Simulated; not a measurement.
# What strain does to Cd2TeSe (P-4m2)

A 4-atom cell of Cd2TeSe (P-4m2) from a materials database, relaxed with r2SCAN in a PAW code. Space group P-4m2 (No. 115), tetragonal; a = 4.496 Å, c = 6.324 Å in the conventional setting, 31.95 Å³ an atom. Around Cd lie 2 Se at 2.68 Å and 2 Te at 2.81 Å; around Te lie 4 Cd at 2.81 Å; around Se lie 4 Cd at 2.68 Å.

The axes x, y and z are those of this cell:
```
CELL_PARAMETERS angstrom
4.49565 0.00000 0.00000
0.00000 4.49565 0.00000
0.00000 0.00000 6.32411
ATOMIC_POSITIONS crystal
Cd 0.50000 0.00000 0.76782
Cd 0.00000 0.50000 0.23218
Te 0.00000 0.00000 0.50000
Se 0.50000 0.50000 0.00000
```

Unstrained: The PBE gap is direct at Γ: 0.458 eV. The r2SCAN gap is direct at Γ: 0.924 eV. HSE06 gives a direct gap of 1.317 eV at Γ. Meshes: PBE 6×6×4, r2SCAN 6×6×4, HSE06 4×4×4. Strains are changes of length per length. After each strain the atoms were relaxed again with r2SCAN within the symmetry that the strain leaves, so tilts or polar shifts that break it weren't tested; points keep the names that they have in the unstrained zone. No spin polarisation and no zero-point or thermal motion.

Changes of the least gap in eV (an overlap counts as a negative gap):
```csv
strain,volume change (%),space group,PBE,r2SCAN,HSE06,"energy rise, r2SCAN (meV/atom)"
"epitaxial +3.65 % in the xy plane, free normal strain -5.52 %",+1.5,P-4m2,-0.129,-0.121,-0.131,10.0
uniaxial -4.71 % along z,-4.7,P-4m2,+0.078,+0.091,+0.099,12.6
uniaxial +1.51 % along x,+1.5,Pmm2,-0.059,-0.062,-0.067,1.6
isotropic +3.73 % on every length,+11.6,P-4m2,-0.227,-0.243,-0.271,49.8
```

Epitaxial +3.65 % in the xy plane, free normal strain -5.52 %. HSE06: the gap goes from 1.317 to 1.186 eV (-0.131 eV); with r2SCAN the top three valence levels at Γ, grouped 2+1 from the top over 81 meV, become 1+2 over 180 meV. Stress change with r2SCAN, compression positive: xx -1.30, yy -1.30, zz +0.05 GPa.

Uniaxial -4.71 % along z, other directions held. HSE06: the gap goes from 1.317 to 1.416 eV (+0.099 eV); with r2SCAN the top three valence levels at Γ, grouped 2+1 from the top over 81 meV, become 1+2 over 68 meV. Stress change with r2SCAN, compression positive: xx +2.17, yy +2.17, zz +2.75 GPa.

Uniaxial +1.51 % along x, other directions held. HSE06: the gap goes from 1.317 to 1.250 eV (-0.067 eV); with r2SCAN the top three valence levels at Γ, grouped 2+1 from the top over 81 meV, become 1+1+1 over 95 meV. Stress change with r2SCAN, compression positive: xx -1.03, yy -0.39, zz -0.57 GPa.

Isotropic +3.73 % on every length. HSE06: the gap goes from 1.317 to 1.046 eV (-0.271 eV); with r2SCAN the top three valence levels at Γ, grouped 2+1 from the top over 81 meV, become 2+1 over 67 meV. Stress change with r2SCAN, compression positive: xx -3.89, yy -3.89, zz -3.83 GPa. For HSE06, dE_g/d ln V = -2.5 eV over this step.

No spin-orbit coupling is included; it can move band edges with weight on the heavy atoms by tenths of an eV.

The meshes of the hybrids are coarse, so their gaps aren't converged to the digits shown.

The splittings at Γ are without spin-orbit coupling, which regroups them where it is of like size or larger.

Wall-clock times with 4 atoms in the input: PBE single point (5 runs), 4.6 to 9.4 s each; r2SCAN single point (5 runs), 9.6 to 17 s each; HSE06 single point (5 runs), 1.7 to 2.5 min each. They ran on 4 threads of Intel Xeon Platinum 8259CL (Skylake/Cascade Lake). Launch command: `dft run input.yaml --threads 4 --pin off --max-ram 4608MiB --backend cpu --events-out ev --progress --plain --runs-dir out`. This isn't a like-for-like benchmark. The hosts were shared, so the times are rough. The program was a development build.
